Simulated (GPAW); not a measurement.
Runs of GPAW 26.7.0 on MgTe. The structure is hexagonal, space group P6_3mc (No. 186). Conventional cell: a = 4.520 Å, b = 4.520 Å, c = 7.220 Å, α = 90.00°, β = 90.00°, γ = 120.00°. Te (site symmetry 3m) is surrounded by 4 Mg at 2.74 to 2.78 Å. Mg (site symmetry 3m) is surrounded by 4 Te at 2.74 to 2.78 Å. 

```csv
task,cell,smearing,response ecut,maxiter,response k mesh,response bands,kernels,gap on the mesh (eV)
dielectric tensor,"P6_3mc, 31.94 Å³/atom",fermi-dirac 0.001 eV,80 eV,150,6 × 6 × 4,56,["RPA"],2.62
single point,"P6_3mc, 32.42 Å³/atom",fermi-dirac 0.05 eV,-,120,-,-,-,(a)
dielectric tensor,"P6_3mc, 33.4 Å³/atom",fermi-dirac 0.001 eV,80 eV,150,6 × 6 × 4,56,["RPA"],2.49
dielectric tensor,"P6_3mc, 31.45 Å³/atom",fermi-dirac 0.001 eV,80 eV,150,6 × 6 × 4,56,["RPA"],2.66
```

Alike in all rows: level PBE; potentials or basis GPAW PAW data sets (gpaw-data 1.2.1), pw; no spin polarisation; k mesh 6 × 6 × 3; cutoff (eV) 600.

**Question.** Estimate the missing entries.

**Answer.** (a) 2.57.

Caveats: spin-orbit coupling is left out, which moves the levels of the heavy elements; the long-wavelength limit can be off by a per cent or two (some runs); the cutoff is short for stress and forces, so pressures can be off by a GPa or more (some runs); an odd mesh through Γ misses points on the zone boundary, where band edges often lie (some runs).

A k mesh can miss the band edges, and the runs leave out spin-orbit coupling on Te.

Run times: 4 timed runs behind this (inputs of 4 atoms) needed 72 s to 15 min of wall time each, on one thread of Intel Xeon at 2.5 GHz (Skylake/Cascade Lake). For example: PBE single point, 72 s. The hosts were shared, so the times are rough.
